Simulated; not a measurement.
## Nb, bcc: geometry optimisation

Computed with DFT, LDA (PW92), plane waves (420 eV) with PAW, scalar-relativistic. (PAW data from PBE, frozen cores regenerated.)

k-point mesh 13×13×13, Fermi-Dirac smearing 0.05 eV, starting moments 1.00 μB. Cell and atoms relax.

Starting structure:

```
CELL_PARAMETERS angstrom
-1.65020 1.65020 1.65020
1.65020 -1.65020 1.65020
1.65020 1.65020 -1.65020
ATOMIC_POSITIONS crystal
Nb 0.00000 0.00000 0.00000
```

Question: The pressure at the start is -8.9 GPa. By how much does the volume change?

Answer: From 17.98 to 17.09 Å³ per atom, -4.9 %. The final cell has a = 3.245 Å.

Question: How much energy does the relaxation gain?

Answer: 25.9 meV per atom.

Question: Which magnetic state does it end in?

Answer: non-magnetic.

A run of the calculation behind this took 2.6 s of wall time on 4 threads (processor not recorded). The program was a development build.
